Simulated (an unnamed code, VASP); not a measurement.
## One calculation of Cu2O (Cuprite), two programs

File INCAR:

```
SYSTEM = Cu2O
PREC = Accurate ; ENCUT = 520
EDIFF = 1E-7 ; ISMEAR = -1
SIGMA = 0.05 ; LREAL = .False.
LASPH = .True. ; NELM = 80
ALGO = Fast ; ISIF = 2
LWAVE = .False. ; LCHARG = .False.
LMAXMIX = 4 ; GGA = B5
ALDAX = 1.0 ; AGGAX = 1.0
AGGAC = 1.0 ; ALDAC = 0.0
```

Contents of KPOINTS:

```
Automatic mesh
0
Gamma
  6 6 6
  0 0 0
```

File POSCAR:

```
Cu2O
1.0
    4.2600000000      0.0000000000      0.0000000000
    0.0000000000      4.2600000000      0.0000000000
    0.0000000000      0.0000000000      4.2600000000
Cu O
4 2
Direct
    0.7500000000      0.2500000000      0.7500000000
    0.7500000000      0.7500000000      0.2500000000
    0.2500000000      0.7500000000      0.7500000000
    0.2500000000      0.2500000000      0.2500000000
    0.5000000000      0.5000000000      0.5000000000
    0.0000000000      0.0000000000      0.0000000000
```

KPOINTS_OPT

```
path GXMGRX,MR
15
line-mode
reciprocal
 0.0000000000  0.0000000000  0.0000000000  G
 0.0000000000  0.5000000000  0.0000000000  X

 0.0000000000  0.5000000000  0.0000000000  X
 0.5000000000  0.5000000000  0.0000000000  M

 0.5000000000  0.5000000000  0.0000000000  M
 0.0000000000  0.0000000000  0.0000000000  G

 0.0000000000  0.0000000000  0.0000000000  G
 0.5000000000  0.5000000000  0.5000000000  R

 0.5000000000  0.5000000000  0.5000000000  R
 0.0000000000  0.5000000000  0.0000000000  X

 0.5000000000  0.5000000000  0.0000000000  M
 0.5000000000  0.5000000000  0.5000000000  R
```

input.yaml

```yaml
crystal:
  lattice:
    - [4.26, 0.0, 0.0]
    - [0.0, 4.26, 0.0]
    - [0.0, 0.0, 4.26]
  atoms:
    - { symbol: Cu, position: [0.75, 0.25, 0.75] }
    - { symbol: Cu, position: [0.75, 0.75, 0.25] }
    - { symbol: Cu, position: [0.25, 0.75, 0.75] }
    - { symbol: Cu, position: [0.25, 0.25, 0.25] }
    - { symbol: O, position: [0.5, 0.5, 0.5] }
    - { symbol: O, position: [0.0, 0.0, 0.0] }
hamiltonian:
  xc: blyp
  pseudopotentials: { kind: paw }
kpoints:
  mp_grid: { grid: [6, 6, 6] }
  band_path:
    path:
      - [[0.0, 0.0, 0.0], [0.0, 0.5, 0.0], [0.5, 0.5, 0.0], [0.0, 0.0, 0.0], [0.5, 0.5, 0.5], [0.0, 0.5, 0.0]]
      - [[0.5, 0.5, 0.0], [0.5, 0.5, 0.5]]
    npoints: 14
scf:
  occupations: { method: fermi_dirac, width: 0.05 }
  n_extra_bands: 15
output:
  forces: true
  stress: true
  eigenvalues: true
  fatbands: false
```

Alike in both runs: task band structure; functional BLYP; k mesh 6 × 6 × 6; occupations fermi-dirac, width 0.05 eV; no spin polarisation.

|  | VASP | unnamed code |
| --- | --- | --- |
| version | VASP 6.6.1 | unnamed code |
| potentials or method | VASP PAW PBE potentials, release 64 (Cu, O) | unnamed-code PAW |
| plane-wave cutoff (eV) | 520 | 420 |
| valence electrons in the cell | 56 | 88 |

|  | VASP | unnamed code | unnamed code less VASP |
| --- | --- | --- | --- |
| gap on the k mesh at the Fermi level (eV) | 0.67 | 0.66 | -0.006 |
| least direct gap on the mesh (eV) | 0.67 | 0.66 | -0.006 |
| gap along the band path (eV) | 0.67 | 0.66 | -0.006 |
| pressure (GPa) | 9.7 | 8.5 | -1.14 |

The two sets of potentials don't hold the same shells in valence.

Caveats: the PAW data sets were made with another functional, which shifts forces and pressure a little (VASP); the pressure holds a Pulay correction of +0.5 GPa for the finite cutoff (unnamed code); the PAW data sets come from PBE, with cores solved anew for the run's functional, which leaves a small shift of forces and pressure (unnamed code). As with any semilocal functional, this BLYP gap is likely too small.

How long it took:

- unnamed code: 12 s of wall time on 2 threads of an Intel Xeon at 2.5 GHz (Skylake/Cascade Lake), started by `dft run input.yaml --threads 2 --pin off --max-ram 5632MiB --backend cpu --events-out ev --progress --plain --runs-dir out`.

Each time is that of a single run on a host shared with other jobs, which can slow it. A time includes anything else that the run computed. The unnamed code was a development build.
